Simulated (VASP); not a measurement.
BaMoO3:

```xyz
5
Lattice="4.0484 0.0000 0.0000 0.0000 4.0484 0.0000 0.0000 0.0000 4.0484" Properties=species:S:1:pos:R:3 pbc="T T T"
Ba    2.0242    2.0242    2.0242
Mo    0.0000    0.0000    0.0000
O     0.0000    2.0242    0.0000
O     0.0000    0.0000    2.0242
O     2.0242    0.0000    0.0000
```

The cell comes from a database or a generator and needn't be the stable form of this composition.

| Quantity | Value |
| --- | --- |
| Program | VASP 6.6.1 |
| Task | relaxation of cell and atoms |
| Functional | AM05 |
| Potentials or basis | VASP PAW PBE potentials, release 64 (Ba_sv, Mo_sv, O) |
| Cutoff | 600 eV |
| k mesh | 10 × 10 × 10 |
| Occupations | methfessel-paxton, width 0.1 eV |
| Spin | no spin polarisation |

At the start: pressure -3.4 GPa; volume 13.27 Å³/atom.

Question: How do energy, volume and symmetry change on relaxing?

Answer: Over 3 steps the energy falls by 2.6 meV/atom and the volume is 13.03 Å³/atom (-1.8 %); space group Pm-3m (No. 221, to 0.05 Å).

Step by step:
| step | energy change (eV) | largest force (eV/Å) | pressure (GPa) | volume (Å³) |
| --- | --- | --- | --- | --- |
| 1 | 0.0000 | 0.0000 | -3.37 | 66.35 |
| 2 | 0.0067 | 0.0000 | 4.49 | 63.71 |
| 3 | -0.0130 | 0.0000 | -0.02 | 65.15 |

Final structure:
```
Ba Mo O
1.0
     4.02375    0.00000    0.00000
     0.00000    4.02375    0.00000
     0.00000    0.00000    4.02375
Ba Mo O
1 1 3
Direct
  0.50000 0.50000 0.50000
  0.00000 0.00000 0.00000
  0.00000 0.50000 0.00000
  0.00000 0.00000 0.50000
  0.50000 0.00000 0.00000
```

Caveat: the PAW data sets were made with another functional, which shifts forces and pressure a little.

The AM05 cell relaxation behind this (5 atoms in its input) took 98 s on 2 MPI ranks of Intel Xeon Platinum 8259CL (Skylake/Cascade Lake). Launch command: `mpirun -np 2 vasp_std > vasp.out`. The host was shared with other jobs.
